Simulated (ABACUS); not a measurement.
**MnRh: single point with PBE**

MnRh:

```
Rh Mn
1.0
     2.77893    0.00000    0.00000
     0.00000    2.77893    0.00000
     0.00000    0.00000    3.56000
Rh Mn
1 1
Direct
  0.50000 0.50000 0.50000
  0.00000 0.00000 0.00000
```

```
Program                                       : ABACUS 3.10.1
Task                                          : single point
Functional                                    : PBE
Potentials or basis                           : PseudoDojo NC SR 0.4.1 PBE standard
Cutoff                                        : 1320 eV
Density cutoff                                : 5279 eV
Basis                                         : plane waves
k mesh                                        : 10 × 10 × 8
Occupations                                   : fermi-dirac, width 0.05 eV
Spin                                          : collinear spin, ferromagnetic start
Starting moments                              : [0.6, 4.0] μB
Radial cutoff of the potentials (pseudo_rcut) : 10 bohr
SCF threshold on the density                  : 1e-08
Max SCF steps                                 : 100
Eigensolver                                   : dav
Mixing                                        : broyden
Mixing share                                  : 0.4
Symmetry key                                  : 1
```

The pressure is 2.1 GPa and the band gap on the k mesh is none (metal or under the smearing width). The net moment is 3.48 μB per cell. The absolute moment is 3.65 μB per cell.

Stress tensor (GPa, compression positive):
```
 4.77  0.00  0.00
 0.00  4.77  0.00
 0.00  0.00 -3.23
```

Levels at points of the mesh, in eV from the Fermi level:
Spin up:
```csv
k point,band 14,band 15,band 16,band 17,band 18,band 19,band 20
"(0.00, 0.00, 0.00)",-2.25,-1.67,-0.97,0.21,0.44,0.44,4.04
"(0.50, 0.00, 0.00)",-2.82,-2.06,-1.70,-1.53,-0.86,0.66,2.46
"(0.50, 0.50, 0.00)",-0.62,0.10,0.54,0.54,0.81,1.85,1.85
"(0.00, 0.00, 0.50)",-1.76,-1.71,-1.40,-1.40,-1.30,-1.11,-0.23
"(0.50, 0.00, 0.50)",-2.27,-0.80,-0.12,0.19,0.21,0.36,0.41
"(0.50, 0.50, 0.50)",-3.04,-1.66,-0.83,-0.75,0.82,8.09,8.09
```
Spin down:
| k point | band 12 | band 13 | band 14 | band 15 | band 16 | band 17 |
| --- | --- | --- | --- | --- | --- | --- |
| (0.00, 0.00, 0.00) | -1.77 | -1.77 | -0.45 | 0.45 | 1.78 | 2.50 |
| (0.50, 0.00, 0.00) | -2.76 | -1.69 | -0.89 | -0.25 | 0.04 | 1.16 |
| (0.50, 0.50, 0.00) | -4.00 | 0.97 | 1.76 | 2.25 | 2.25 | 2.71 |
| (0.00, 0.00, 0.50) | -1.40 | -1.40 | -0.91 | -0.45 | -0.22 | 1.25 |
| (0.50, 0.00, 0.50) | -1.91 | -1.48 | 0.28 | 0.60 | 0.81 | 1.29 |
| (0.50, 0.50, 0.50) | -1.45 | -0.71 | -0.71 | -0.53 | 0.98 | 2.13 |

It took 110 s on 4 MPI ranks on Intel(R) Xeon(R) Platinum 8259CL CPU @ 2.50GHz (Skylake/Cascade Lake) (shared host), peak memory 0.48 GiB a rank.
